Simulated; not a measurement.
The calculation used DFT PBE, scalar-relativistic, plane waves, PAW. All cells share a 420 eV cutoff and Γ-centred k meshes spaced at most about 0.3 Å⁻¹ (about 0.25 or finer for metals, 2π included). No spin polarisation.

Each guess is relaxed in cell and atoms at zero pressure, on a coarse mesh first where it starts far from rest and then on a converged one. The steps can't lower the symmetry of the start, but it can rise. Energies are static (0 K, no zero-point motion).

This guess for BaB6 isn't its lowest structure:

```
Ba B
1.0
     4.25752    0.00000    0.00000
     0.00000    4.25752    0.00000
     0.00000    0.00000    4.12139
Ba B
1 6
Direct
  0.50000 0.50000 0.42756
  0.15484 0.15484 0.62605
  0.84516 0.84516 0.62605
  0.84516 0.15484 0.62605
  0.15484 0.84516 0.62605
  0.00000 0.00000 0.98291
  0.00000 0.00000 0.35892
```

Question: What does it relax into?

Answer: P4mm at 10.7 Å³/atom → P4/mmm at 10.8 Å³/atom. Conventional cell: a = 4.081 Å, c = 4.544 Å. Ba is surrounded by 8 B at 2.78 Å and 8 B at 3.05 Å; B on a site of symmetry m2m has 4 B at 1.82 Å, 2 B at 2.26 Å, 1 B at 2.57 Å and 2 Ba at 2.78 Å; B on a site of symmetry 4mm has 4 B at 1.82 Å, 1 B at 1.96 Å, 1 B at 2.58 Å and 4 Ba at 3.05 Å.

```cif
data_structure
_symmetry_space_group_name_H-M 'P4/mmm'
_symmetry_Int_Tables_number 123
_cell_length_a 4.0814
_cell_length_b 4.0814
_cell_length_c 4.5442
_cell_angle_alpha 90.000
_cell_angle_beta 90.000
_cell_angle_gamma 90.000
_cell_volume 75.70
loop_
_atom_site_label
_atom_site_type_symbol
_atom_site_symmetry_multiplicity
_atom_site_Wyckoff_symbol
_atom_site_fract_x
_atom_site_fract_y
_atom_site_fract_z
_atom_site_occupancy
Ba1 Ba 1 c 0.50000 0.50000 0.00000 1
B1 B 4 k 0.22270 0.22270 0.50000 1
B2 B 2 g 0.00000 0.00000 0.78400 1
```

Question: Compare it with the lowest BaB6 structure at this level.

Answer: It lies 0.83 eV/atom above the lowest of the 5 forms computed, a structure that the Crystallography Open Database (COD) lists. Space group Pm-3m (No. 221), cubic, a = 4.269 Å. Ba is surrounded by 24 B at 3.14 Å; B is surrounded by 5 B at 1.75–1.78 Å, 1 B at 2.52 Å and 4 Ba at 3.14 Å. That form has 11.1 Å³/atom and no gap on its mesh, nor has the guess's end. Counting B atoms around Ba (those within 1.25 times the shortest such distance or 1.15 times the sum of covalent radii; a plus sign parts nearer from farther groups), the guess's end has Ba 8+8 and the lowest form has Ba 24. The guess's end holds B–B chains (shortest 1.82 Å); the lowest form holds B–B bonds in all directions (shortest 1.75 Å).

Some types were kept out of the candidates beforehand, so the set may lack a known form.
